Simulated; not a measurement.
# GdZn under changes of volume

One of the cells (23.680 Å³/atom); the others are scaled copies at fixed shape and fractional positions:

```
Gd Zn
1.0
     3.61800    0.00000    0.00000
     0.00000    3.61800    0.00000
     0.00000    0.00000    3.61800
Gd Zn
1 1
Direct
  0.00000 0.00000 0.00000
  0.50000 0.50000 0.50000
```

```yaml
Program: an electronic-structure code
Functional: LDA
Potentials_or_basis: built-in PAW
Cutoff: "420 eV (not typed: the program's choice for these potentials)"
k_mesh: 7 × 7 × 7
Occupations: fermi-dirac, width 0.05 eV
Spin: collinear spin, ferromagnetic start
Starting_moments: "[7.0, 0.0] μB"
```

```csv
volume (Å³/atom),energy over the lowest point (meV/atom),pressure (GPa),moment (μB per cell)
22.259,0.00,-3.1,7.36
22.732,11.01,-4.2,7.35
23.206,25.08,-5.2,7.35
23.680,41.86,-6.0,7.35
24.153,61.07,-6.8,7.34
24.627,82.42,-7.5,7.34
25.100,?,?,?
```

**Question.** What does the run at 25.100 Å³/atom give?

**Answer.** Energy over the lowest point 105.64 meV/atom; pressure -8.1 GPa; moment 7.33 μB per cell.

Worked out: A Birch-Murnaghan fit of order 3 (a polynomial in V^(-2/3)) to the other rows has no minimum within the range. It gives 105.66 meV/atom at 25.100 Å³/atom, against the run's 105.64, and -dE/dV = -8.2 GPa, against -8.1. A straight line through the other rows of the moment, of slope -0.00784 μB per Å³/atom, extrapolates to 7.34 μB, against the run's 7.33.

Energies are extrapolated to zero smearing.

Caveats: without U or exact exchange the f levels are misplaced, which can shift volumes; the PAW data sets come from PBE, with cores solved anew for the run's functional, which leaves a small shift of forces and pressure.

Time and hardware: 7 timed runs behind this (LDA single point; inputs of 2 atoms) took 6.5 to 8.3 s of wall time each (median 6.8 s), on 2 threads of Intel Xeon at 2.5 GHz (Skylake/Cascade Lake). Launch command: `dft run input.yaml --threads 2 --pin off --max-ram 5632MiB --backend cpu --events-out ev --progress --plain --runs-dir out`. The hosts were shared with other jobs. The program was a development build.
